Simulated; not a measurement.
Runs of the program on Si. It takes space group Fd-3m (No. 227, cubic). The conventional cell has a = 5.444 Å, b = 5.444 Å, c = 5.444 Å, α = 90.00°, β = 90.00°, γ = 90.00°. Si (site symmetry -43m) is surrounded by 4 Si at 2.36 Å.

```csv
task,level,potentials or basis,spin,cell,k mesh,cutoff (eV),smearing,points for each segment of the path,other keys,gap on the mesh (eV),pressure (GPa),largest force (eV/Å)
single point,PBE,built-in PAW,off,"atoms moved at random, drawn with an rms of 0.05 Å",8 × 8 × 8,420,fermi-dirac 0.05 eV,-,-,0.22,1.5,0.90
single point,PBE,built-in PAW,off,as given,8 × 8 × 8,420,fermi-dirac 0.05 eV,-,-,0.63,1.3,-
atomic charges,exchange-only PBE,built-in PAW,"non-collinear, random start",as given,8 × 8 × 8,420,fixed,-,-,(a),10.2,-
band structure,revPBE+D3(BJ),built-in PAW earlier set,off,cell strained at random at fixed volume,7 × 7 × 7,460,methfessel-paxton 0.15 eV,14,-,0.39,-2.3,0.30
ladder of functionals,SVWN5,JTH PAW LDA,off,as given,8 × 8 × 8,390,fermi-dirac 0.05 eV,-,accuracy = high,(b),-2.2,-
```

Problem. Estimate the missing entries.

Solution. (a) 0.84; (b) 0.53.

Caveats: the PAW data sets come from PBE, with cores solved anew for the run's functional, which leaves a small shift of forces and pressure (some runs); the starting moments weren't kept (some runs).

A k mesh can miss the band edges.

Run times: 5 timed runs behind this (inputs of 2 atoms) needed 0.49 to 29 s of wall time each (median 3.4 s), on one thread of various AMD EPYC and Intel Xeon processors. Among them: revPBE+D3(BJ) band structure, 3.4 s; PBE single point (2 runs), 0.88 to 7.1 s each. Each time covers all that its run computed. The hosts were shared, and the program was a development build.
